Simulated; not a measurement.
HfRu, DFT, PBE, PAW with the program's default frozen-core files, scalar-relativistic, run on 1 thread of Arm Neoverse V1 on a shared host.

The cell is COD entry 1523508, as deposited and not checked against the literature; nothing was relaxed.

Command: `dft run input.yaml --threads 1 --pin off --max-ram 2048MiB --backend cpu --events-out ev --progress --plain --runs-dir out`

```yaml
crystal:
  lattice:
    - [3.225, 0.0, 0.0]
    - [0.0, 3.225, 0.0]
    - [0.0, 0.0, 3.225]
  atoms:
    - { symbol: Hf, position: [0.0, 0.0, 0.0] }
    - { symbol: Ru, position: [0.5, 0.5, 0.5] }
kpoints:
  mp_grid: { grid: [3, 3, 3] }
scf:
  occupations: { method: fermi_dirac, width: 0.08 }
hamiltonian:
  xc: pbe
  pseudopotentials: { kind: paw }
output:
  forces: true
  stress: true
  eigenvalues: true
  efg: { contact_densities: true }
```

Task: How large is the problem that the program sets up?

Result: 4 irreducible k-points, 691 plane waves at Γ, 26 bands.

Task: Estimate the wall time and the peak memory.

Result: 3.3 s of wall time for 7 SCF iterations, with a peak of 0.36 GiB. Times on shared machines scatter by tens of per cent.

Task: And the same cell and mesh by full-potential LAPW, asked for forces, stress, eigenvalues, on the same hardware?

Result: 5.3 s, peak memory 0.27 GiB.
